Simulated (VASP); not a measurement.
Set up this calculation in VASP 6.6.1, as the native input.

```yaml
Task: single point
Functional: PBE
Potentials_or_basis: VASP PAW PBE potentials, release 64 (Sr_sv, Nb_sv, O)
Cutoff: 520 eV
k_mesh: 5 × 5 × 5
Occupations: methfessel-paxton, width 0.1 eV
Spin: no spin polarisation
Dipole_correction: no
Further_INCAR_settings: ALGO = Normal; EDIFF = 1e-07; NBANDS = 28
```

The structure of SrNbO3 lies in POSCAR:

```
SrNbO3
1.0
    4.0696900000      0.0000000000      0.0000000000
    0.0000000000      4.0696900000      0.0000000000
    0.0000000000      0.0000000000      4.0696900000
Sr Nb O
1 1 3
Direct
    0.5000000000      0.5000000000      0.5000000000
    0.0000000000      0.0000000000      0.0000000000
    0.0000000000      0.5000000000      0.0000000000
    0.0000000000      0.0000000000      0.5000000000
    0.5000000000      0.0000000000      0.0000000000
```

The cell comes from a database or a generator and needn't be the stable form of this composition.

One way to write it, as run:

INCAR

```
SYSTEM = SrNbO3
ALGO = Normal
EDIFF = 1E-7
ENCUT = 520
GGA = PE
ISIF = 2
ISMEAR = 1
LASPH = .TRUE.
LCHARG = .FALSE.
LREAL = .FALSE.
LWAVE = .FALSE.
NBANDS = 28
NELM = 100
PREC = Accurate
SIGMA = 0.1
```

KPOINTS

```
k-points
0
G
  5 5 5
  0 0 0
```

Potentials or basis: VASP PAW PBE potentials, release 64 (Sr_sv, Nb_sv, O).

Command:

```bash
$ cat potpaw_PBE.64/Sr_sv/POTCAR potpaw_PBE.64/Nb_sv/POTCAR potpaw_PBE.64/O/POTCAR > POTCAR
$ mpirun -np 1 vasp_std > vasp.out
```

It gave:

```
Pressure               : -0.8 GPa
Band gap on the k mesh : none (metal or under the smearing width)
```

Caveat: an odd number of electrons without spin polarisation forces a metal; a magnetic or distorted state may lie lower.

Run time: 21 s on 1 thread of Intel(R) Xeon(R) 6975P-C (Granite Rapids), with other jobs on the host, peak memory 0.17 GiB.
